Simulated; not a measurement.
## LiAg

```
Li Ag
1.0
     3.12274    0.00000    0.00000
     0.00000    3.12274    0.00000
     0.00000    0.00000    3.12274
Li Ag
1 1
Direct
  0.50000 0.50000 0.50000
  0.00000 0.00000 0.00000
```

Atom numbers follow the list: Li1, Ag2.

Structure from Materials Project entry mp-2426 (possibly hypothetical), not relaxed further.

Levels of theory: DFT, LDA, all-electron LAPW, scalar-relativistic; DFT, LDA, PAW with the program's default frozen-core files, scalar-relativistic.

For LAPW: a Γ-centred 12×12×12 k mesh, Fermi–Dirac smearing of 0.05 eV, basis error target 1 meV/atom, no spin polarisation. PAW takes a cutoff of 420 eV at this cell (files made with PBE, cores remade for this functional). The runs share mesh, smearing and spin set-up. Values come from LAPW unless marked.

| Property | Result |
| --- | --- |
| Pressure at this cell | -3.75 GPa |
| Band gap | none: bands cross the Fermi level, a metal |
| Density of states at the Fermi level (0.2 eV bin) | 0.59 states/eV per cell |
| Löwdin charges (with 0.18 e of the cell spilling out of the atomic basis, so their sizes and signs hang on that basis) | Li1 0.24, Ag2 -0.06 e |
| Bader charges (from the PAW run) | Li1 +0.82, Ag2 -0.82 e |
| Volume per atom | 15.23 Å³ |

Timing: of two timed runs behind this (inputs of 2 atoms), the shorter took 13 s of wall time and the longer 14 s, on one thread (processor not recorded). The program was a development build.
